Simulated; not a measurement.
A plane-wave DFT run (scalar-relativistic PAW potentials unless the input names others): input and command.

```yaml
crystal:
  lattice:
    - [3.6058628225, 0.0, 0.0]
    - [-1.8029314112, 3.1227688068, 0.0]
    - [0.0, 0.0, 28.7832103433]
  atoms:
    - { symbol: S, position: [0.6666666667, 0.3333333333, 0.2953110476] }
    - { symbol: Hf, position: [0.0, 0.0, 0.3459103836] }
    - { symbol: S, position: [0.3333333333, 0.6666666667, 0.3965097197] }
    - { symbol: S, position: [0.6666666667, 0.3333333333, 0.4966047409] }
    - { symbol: Hf, position: [0.0, 0.0, 0.5481828884] }
    - { symbol: S, position: [0.3333333333, 0.6666666667, 0.6036299239] }
    - { symbol: C, position: [0.6666666667, 0.3333333333, 0.6007985044], spin: 1.0 }
    - { symbol: H, position: [0.6666666667, 0.3333333333, 0.6389263756] }
basis:
  ecutwfc: 420
kpoints:
  mp_grid: { grid: [1, 1, 1] }
hamiltonian:
  xc: pbe
  dispersion: d3bj
scf:
  occupations: { method: gaussian, width: 0.05 }
  max_iter: 50
output:
  forces: true
  eigenvalues: true
magnetization:
  spin_polarized: true
efield:
  axis: 3
  dipole_correction: true
  ramp_width: 0.04
```

```bash
dft run input.yaml --threads 1 --pin off --max-ram 2560MiB --backend cpu --events-out ev --progress --plain --runs-dir out
```

Abridged log:
```
Basis set: ecut = 420 eV, 6253 PW (Γ), exchange–correlation on 50×50×400 points (8 copies of the dense FFT grid, shifted against one another)
Bands: 50, of which v1, the nominal top of the filled ones, is band 41 counted from 1 (40 counted from 0)
Symmetry: 6 space group operations
k-points: 1
SCF iter   1: F=—  HF=-35310.056410 eV  |F-HF|=—  |Δ(HF+E_count)|=         —  Δρ=2.92e-2 (↑2.92e-2 ↓2.58e-2) dr2=1.25e1  dr2_m=4.57e-1  M=2.997 μB ∫|m|=3.002 μB  β_m=0.30  ethr=3.10e-3  p=0.000 e·Å  D=7.05e-8 V/Å  ΔV_dip= 0.00 eV  dr2_dipole=7.07e-3  V_vac-E_F(+/−)=6.79/6.79 eV  ⟨swp⟩=8.0  Hψ=424  notcnv=0  defer=2
Mixer restart at iter 1: flushing history
efield: sawtooth ramp at fractional position 0.9471 (placed from the atoms, in the widest stretch of the axis that holds none; the zero of the levels goes with the place), width 0.0400; the density the first Hamiltonian is built on has a dipole p = 0.000 e·Å; the dipole correction subtracts the counter field D = 7.05e-8 V/Å, which shifts the + side's vacuum level by  0.00 eV against the − side's; the planar-averaged density in the ramp window peaks in size at 5.8e-7 e/Å³
spin=Collinear: Resta preconditioning applied to the charge; magnetization (m = ρ↑ − ρ↓) channel mixes plain (no charge-response kernel on spin).
SCF iter   2: F=—  HF=-35309.956878 eV  |F-HF|=—  |Δ(HF+E_count)|=   9.95e-2  Δρ=1.96e-2 (↑1.96e-2 ↓1.85e-2) dr2=5.48e0  dr2_m=2.50e-1  M=3.000 μB ∫|m|=3.007 μB  β_m=1.00  ethr=3.10e-3  p=-0.007 e·Å  D=-3.70e-3 V/Å  ΔV_dip=0.11 eV  dr2_dipole=1.57e-3  V_vac-E_F(+/−)=6.11/6.00 eV  ⟨swp⟩=3.0  Hψ=164  notcnv=0  defer=4  κ⁻¹=1.0e0(r=1)
density mixer auto → broyden: gapped, with many states about μ (density of states about μ 0.98 of a free-electron gas's, 60 screened modes)
SCF iter   3: F=—  HF=-35310.890853 eV  |F-HF|=—  |Δ(HF+E_count)|=   9.34e-1  Δρ=6.95e-3 (↑6.63e-3 ↓6.95e-3) dr2=5.12e-1  dr2_m=4.96e-3  M=3.000 μB ∫|m|=3.042 μB  β_m=1.00  ethr=3.10e-3  p=-0.008 e·Å  D=-4.63e-3 V/Å  ΔV_dip=0.13 eV  dr2_dipole=1.09e-2  V_vac-E_F(+/−)=5.11/4.97 eV  ⟨swp⟩=3.0  Hψ=205  notcnv=0  defer=4  κ⁻¹=1.1e-2(r=2)
SCF iter   4: F=—  HF=-35310.870343 eV  |F-HF|=—  |Δ(HF+E_count)|=   2.05e-2  Δρ=3.86e-3 (↑3.86e-3 ↓3.50e-3) dr2=2.16e-1  dr2_m=2.65e-3  M=3.000 μB ∫|m|=3.047 μB  β_m=1.00  ethr=6.32e-4  p=0.029 e·Å  D=1.64e-2 V/Å  ΔV_dip=-0.47 eV  dr2_dipole=6.21e-3  V_vac-E_F(+/−)=4.68/5.15 eV  ⟨swp⟩=2.5  Hψ=189  notcnv=0  defer=8  κ⁻¹=6.9e-3(r=3)
SCF iter   5: F=—  HF=-35310.893413 eV  |F-HF|=—  |Δ(HF+E_count)|=         —  Δρ=2.24e-3 (↑2.19e-3 ↓2.24e-3) dr2=5.86e-2  dr2_m=8.73e-4  M=3.000 μB ∫|m|=3.047 μB  β_m=1.00  ethr=2.66e-4  p=0.025 e·Å  D=1.38e-2 V/Å  ΔV_dip=-0.40 eV  dr2_dipole=1.07e-3  V_vac-E_F(+/−)=4.64/5.03 eV  ⟨swp⟩=2.5  Hψ=134  notcnv=0  defer=8  κ⁻¹=6.9e-3(r=3)
SCF iter   6: F=—  HF=-35310.895521 eV  |F-HF|=—  |Δ(HF+E_count)|=   2.11e-3  Δρ=1.48e-3 (↑1.38e-3 ↓1.48e-3) dr2=2.72e-2  dr2_m=2.70e-4  M=3.000 μB ∫|m|=3.045 μB  β_m=1.00  ethr=7.23e-5  p=0.032 e·Å  D=1.81e-2 V/Å  ΔV_dip=-0.52 eV  dr2_dipole=2.63e-3  V_vac-E_F(+/−)=4.55/5.07 eV  ⟨swp⟩=2.0  Hψ=166  notcnv=0  defer=8  κ⁻¹=1.9e-3(r=4)
SCF iter   7: F=—  HF=-35310.902176 eV  |F-HF|=—  |Δ(HF+E_count)|=   6.66e-3  Δρ=7.50e-4 (↑7.50e-4 ↓6.48e-4) dr2=8.42e-3  dr2_m=8.10e-5  M=3.000 μB ∫|m|=3.042 μB  β_m=1.00  ethr=3.36e-5  p=0.047 e·Å  D=2.65e-2 V/Å  ΔV_dip=-0.76 eV  dr2_dipole=1.55e-3  V_vac-E_F(+/−)=4.37/5.14 eV  ⟨swp⟩=2.0  Hψ=158  notcnv=0  defer=8  κ⁻¹=2.4e-4(r=5)
SCF iter   8: F=—  HF=-35310.910988 eV  |F-HF|=—  |Δ(HF+E_count)|=   8.81e-3  Δρ=3.37e-4 (↑3.37e-4 ↓2.90e-4) dr2=1.11e-3  dr2_m=2.55e-5  M=3.000 μB ∫|m|=3.042 μB  β_m=1.00  ethr=1.04e-5  p=0.058 e·Å  D=3.24e-2 V/Å  ΔV_dip=-0.93 eV  dr2_dipole=2.08e-5  V_vac-E_F(+/−)=4.26/5.19 eV  ⟨swp⟩=2.0  Hψ=163  notcnv=0  defer=8  κ⁻¹=7.8e-5(r=6)
   ...
SCF iter  15: F=—  HF=-35310.685362 eV  |F-HF|=—  |Δ(HF+E_count)|=   4.19e-2  Δρ=2.06e-3 (↑2.06e-3 ↓1.63e-3) dr2=4.75e-2  dr2_m=1.19e-3  M=-1.000 μB ∫|m|=2.453 μB  β_m=1.00  ethr=6.17e-5  p=0.030 e·Å  D=1.69e-2 V/Å  ΔV_dip=-0.49 eV  dr2_dipole=6.05e-3  V_vac-E_F(+/−)=4.26/4.75 eV  ⟨swp⟩=3.0  Hψ=184  notcnv=0  defer=8  κ⁻¹=7.2e-6(r=8)
SCF iter  16: F=—  HF=-35310.677658 eV  |F-HF|=—  |Δ(HF+E_count)|=   7.70e-3  Δρ=1.03e-3 (↑9.89e-4 ↓1.03e-3) dr2=1.02e-2  dr2_m=4.05e-4  M=-1.000 μB ∫|m|=2.450 μB  β_m=1.00  ethr=5.87e-5  p=0.049 e·Å  D=2.72e-2 V/Å  ΔV_dip=-0.78 eV  dr2_dipole=1.34e-4  V_vac-E_F(+/−)=4.14/4.92 eV  ⟨swp⟩=2.0  Hψ=184  notcnv=0  defer=8  κ⁻¹=9.2e-6(r=8)
SCF iter  17: F=—  HF=-35310.689042 eV  |F-HF|=—  |Δ(HF+E_count)|=         —  Δρ=4.35e-4 (↑4.28e-4 ↓4.35e-4) dr2=1.88e-3  dr2_m=3.43e-5  M=-1.000 μB ∫|m|=2.453 μB  ethr=1.25e-5  p=0.055 e·Å  D=3.09e-2 V/Å  ΔV_dip=-0.89 eV  dr2_dipole=7.52e-6  V_vac-E_F(+/−)=4.12/5.01 eV  ⟨swp⟩=2.0  Hψ=173  notcnv=0  defer=8
Mixer restart at iter 17: flushing history
SCF iter  18: F=—  HF=-35310.913182 eV  |F-HF|=—  |Δ(HF+E_count)|=         —  Δρ=1.60e-5 (↑1.60e-5 ↓1.51e-5) dr2=3.03e-6  dr2_m=2.99e-8  M=3.000 μB ∫|m|=3.042 μB  β_m=1.00  ethr=1.03e-8  p=0.063 e·Å  D=3.51e-2 V/Å  ΔV_dip=-1.01 eV  dr2_dipole=4.05e-7  V_vac-E_F(+/−)=4.20/5.21 eV  ⟨swp⟩=4.0  Hψ=172  notcnv=0  defer=6
SCF iter  19: F=—  HF=-35310.913184 eV  |F-HF|=—  |Δ(HF+E_count)|=   2.03e-6  Δρ=1.08e-5 (↑1.08e-5 ↓1.06e-5) dr2=1.39e-6  dr2_m=4.81e-9  M=3.000 μB ∫|m|=3.042 μB  β_m=1.00  ethr=3.73e-9  p=0.063 e·Å  D=3.52e-2 V/Å  ΔV_dip=-1.01 eV  dr2_dipole=4.33e-8  V_vac-E_F(+/−)=4.20/5.22 eV  ⟨swp⟩=2.0  Hψ=127  notcnv=0  defer=6  κ⁻¹=1.0e0(r=1)
SCF iter  20: F=—  HF=-35310.913185 eV  |F-HF|=—  |Δ(HF+E_count)|=   1.64e-6  Δρ=5.91e-6 (↑5.64e-6 ↓5.91e-6) dr2=4.74e-7  dr2_m=1.46e-9  M=3.000 μB ∫|m|=3.042 μB  β_m=1.00  ethr=1.72e-9  p=0.063 e·Å  D=3.52e-2 V/Å  ΔV_dip=-1.01 eV  dr2_dipole=4.57e-8  V_vac-E_F(+/−)=4.20/5.22 eV  ⟨swp⟩=2.0  Hψ=125  notcnv=0  defer=6  κ⁻¹=2.9e-1(r=2)
SCF iter  21: F=—  HF=-35310.913186 eV  |F-HF|=—  |Δ(HF+E_count)|=   8.98e-7  Δρ=2.16e-6 (↑2.16e-6 ↓2.15e-6) dr2=6.90e-8  dr2_m=1.46e-9  M=3.000 μB ∫|m|=3.042 μB  β_m=1.00  ethr=5.85e-10  p=0.063 e·Å  D=3.53e-2 V/Å  ΔV_dip=-1.02 eV  dr2_dipole=9.35e-9  V_vac-E_F(+/−)=4.20/5.22 eV  ⟨swp⟩=2.0  Hψ=181  notcnv=0  defer=6  κ⁻¹=8.1e-3(r=3)
SCF iter  22: F=-35310.913186 eV  HF=-35310.913186 eV  |F-HF|=7.09e-9  |Δ(HF+E_count)|=   4.57e-8  Δρ=1.36e-6 (↑1.26e-6 ↓1.36e-6) dr2=4.55e-8  dr2_m=5.43e-10  M=3.000 μB ∫|m|=3.042 μB  ethr=8.52e-11  p=0.063 e·Å  D=3.53e-2 V/Å  ΔV_dip=-1.02 eV  dr2_dipole=6.75e-10  V_vac-E_F(+/−)=4.20/5.22 eV  ⟨swp⟩=11.5  Hψ=449  notcnv=0
SCF 1 converged in 22 iterations: F = -35310.913186 eV  dr2 = 4.55e-8
the search or the solves at the SCF's close seem to have found levels that the self-consistency loop had missed (the run counts 2). By its estimate they hold under 1e-12 electrons; where the run keeps them, the occupations were computed again with them
this state was not tested for a lower state beside it, because the mixer in use, unlike msr1, does not test its closes by its own steps (another_mixer; see scf.mixing.algorithm and scf.lower_state_search)
SCF converged after 22 iterations
Magnetization: 3.0000 μB (42.0000 up, 39.0000 down)
Absolute magnetization: 3.0484 μB (∫|ρ↑−ρ↓|, with the PAW one-centre terms)
Spin contamination: 0.0078 ħ² per cell (⟨S²⟩ above its minimum at these occupations)
Per-site moments (μB) at R_I (Å): [(0.00069981, 1.04804359), (0.00118346, 1.04804359), (-0.00046753, 1.04804359), (0.04758065, 1.05474837), (0.47179009, 1.05474837), (0.54409235, 0.85941917), (0.15398905, 0.45269504), (0.07591078, 0.45269504)]
Free energy (F): -35310.913186 eV
Harris-Foulkes:  -35310.913186 eV  (|F-HF|=7.09e-9)
Internal energy: -35310.913186 eV  (E = F + TS)
E sigma→0 (E₀):  -35310.913186 eV
Fermi energy:    1.938847 eV
Dipole field:    D = 0.035317 V/Å  (p = 0.063258 e·Å, saw-weighted, corrected)
Work function:   Φ+ = 4.2033 eV   Φ− = 5.2198 eV
Levels:          The Fermi level and band energies are counted from a zero that moves with the ramp; work functions are not
  E_disp       = -1.973058  (pairwise vdW)
--- Forces (eV/Å), atoms counted from 1 ---
  atom   1  S      0.00000000     0.00000000     2.44360935
  atom   2  Hf     0.00000000     0.00000000    -0.05246218
  atom   3  S      0.00000000     0.00000000    -3.19078218
  atom   4  S      0.00000000     0.00000000     5.37850232
  atom   5  Hf     0.00000000     0.00000000    -1.23543566
  atom   6  S      0.00000000     0.00000000    -1.93135900
  atom   7  C      0.00000000     0.00000000    -1.65828112
  atom   8  H      0.00000000     0.00000000     0.24634930
```

Q: What should be changed?

A: The fault is one k-point for a small cell (kpoints.mp_grid.grid: [9, 9, 1] → [1, 1, 1], the first being the value of the sound run). Setting it back cures it. The run converged all the same, with an energy at zero smearing 1.7 eV/atom above the reference's, largest force 5.379 eV/Å, gap on the mesh 1.00 eV, so convergence alone doesn't show that an input is right. A reference run on usual settings, whose relaxation ended at this geometry, converged, and the end of its own relaxation has largest force 0.038 eV/Å, no gap on the mesh.

Time: 6.4 s on 1 thread of AMD EPYC 7R43 64-Core Processor (Zen 3), on a shared host, peak memory 0.52 GiB.